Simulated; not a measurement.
Computed with an electronic-structure code, not measured. Plane-wave DFT: an element X is put into a periodic supercell of the crystal below and the atoms relax. X is one of the candidates, and is told by the neutral defect's formation energy over the elements (uncorrected), its moments where the run had spin, and its relaxed neighbours, eight at most.

```
cell
1.0
     6.1387   -1.5237    0.0036
     6.1387    1.5237    0.0036
    -1.3804    0.0000    5.6442
Ga O
4 6
Direct
  0.3413 0.3413 0.6854
  0.6587 0.6587 0.3146
  0.9095 0.9095 0.2046
  0.0905 0.0905 0.7954
  0.5038 0.5038 0.7441
  0.4962 0.4962 0.2559
  0.8268 0.8268 0.4372
  0.1732 0.1732 0.5628
  0.1653 0.1653 0.1096
  0.8347 0.8347 0.8904
```

host atoms in supercell: 40
functional: PBEsol
wave cutoff: 420 eV
k mesh: 2, 2, 2
k shift: 0.5, 0.5, 0.5 mesh steps
gaussian smearing: 0.02 eV
start displacement: 0 angstrom
electrons started on: no chosen atoms
candidate elements: Li, Na, Ti, Mn, Se, Sr
found formation energy: 5.313 eV
found largest move from host sites: 0.518 angstrom

```
supercell vector  supercell times a (host cell vectors)  supercell times b (host cell vectors)  supercell times c (host cell vectors)
               A                                      1                                      0                                      1
               B                                     -1                                      2                                      0
               C                                     -2                                      2                                      1
```

| change element | change kind | change place a (host cell vectors) | change place b (host cell vectors) | change place c (host cell vectors) |
| --- | --- | --- | --- | --- |
| X | on O | -0.4962 | 1.5038 | 1.7441 |

```json
{"found neighbour element": "Ga", "found neighbour distance (angstrom)": "2.253"}
{"found neighbour element": "Ga", "found neighbour distance (angstrom)": "2.257"}
{"found neighbour element": "Ga", "found neighbour distance (angstrom)": "2.274"}
{"found neighbour element": "O", "found neighbour distance (angstrom)": "2.747"}
{"found neighbour element": "O", "found neighbour distance (angstrom)": "2.769"}
{"found neighbour element": "O", "found neighbour distance (angstrom)": "2.769"}
{"found neighbour element": "O", "found neighbour distance (angstrom)": "2.964"}
{"found neighbour element": "O", "found neighbour distance (angstrom)": "2.975"}
```

Problem. Which element is X?

Solution. Se.

Caveats: the supercell is small.

Time and hardware: 4 timed runs behind this (inputs of 10 to 40 atoms) needed 4.6 to 77 s of wall time each, on 8 threads of AMD EPYC 9B14 (Zen 4). Among them: PBEsol single point (40 atoms), 4.6 s; PBEsol cell relaxation (10 atoms), 9.8 s; PBEsol relaxation (40 atoms), 77 s. Launch command: `dft run input.yaml --threads 8 --pin off --max-ram 16384MiB --backend cpu --events-out ev --progress --plain --runs-dir out`. The times give a sense of scale, and aren't a controlled comparison. The machines were shared with other jobs. The program was a development build.
